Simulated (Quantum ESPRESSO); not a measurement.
TiPbO3:

```
Ti Pb O
1.0
     3.87955    0.00000    0.00000
     0.00000    3.87955    0.00000
     0.00000    0.00000    4.28589
Ti Pb O
1 1 3
Direct
  0.50000 0.50000 0.58251
  0.00000 0.00000 0.12359
  0.50000 0.50000 0.99578
  0.50000 0.00000 0.49416
  0.00000 0.50000 0.49416
```

The cell is a database's computed one.

| Quantity | Value |
| --- | --- |
| Program | Quantum ESPRESSO 7.5 |
| Task | Hubbard U by linear response |
| Functional | PBEsol |
| Potentials or basis | PseudoDojo 0.4.1 SR PBEsol standard |
| Cutoff | 1143 eV |
| Density cutoff | 4572 eV |
| k mesh | 6 × 6 × 6 |
| Occupations | fermi-dirac, width 0.05 eV |
| Spin | no spin polarisation |
| Hubbard terms | Ti d U = 2 eV |
| Start of the occupations | default |
| Hubbard projectors | ortho-atomic |
| Mixing beta | 0.3 |
| Most SCF iterations | 120 |
| SCF threshold | 1e-09 Ry |
| q mesh | 1 × 1 × 1 |

The first run showed a gap, so the response started from a second, tighter run with fixed occupations.

**Question.** What Hubbard parameters does linear response give?

**Answer.** U = 4.40 eV on Ti 3d. The values belong to these projectors, potentials and this ground state, and don't carry over to other codes.

Hubbard U from linear response:
| site | manifold | U (eV) |
| --- | --- | --- |
| 1 | Ti-3d | 4.40 |
On the first site the bare response is -0.417 and the screened one -0.147 eV⁻¹.

Eigenvalues of the final occupation matrices:
```csv
site,spin,trace,eigenvalues
Ti 1 3d,each,1.13,0.16 0.20 0.20 0.28 0.29
```

Caveat: the computed U isn't converged in cell size; spin-orbit coupling is left out, which as a rule narrows the gap of such compounds by several tenths of an eV.

Timing: the Quantum ESPRESSO run behind this (5 atoms in its input) took 8.8 min on one thread of Arm Neoverse V2. The host was shared with other jobs.
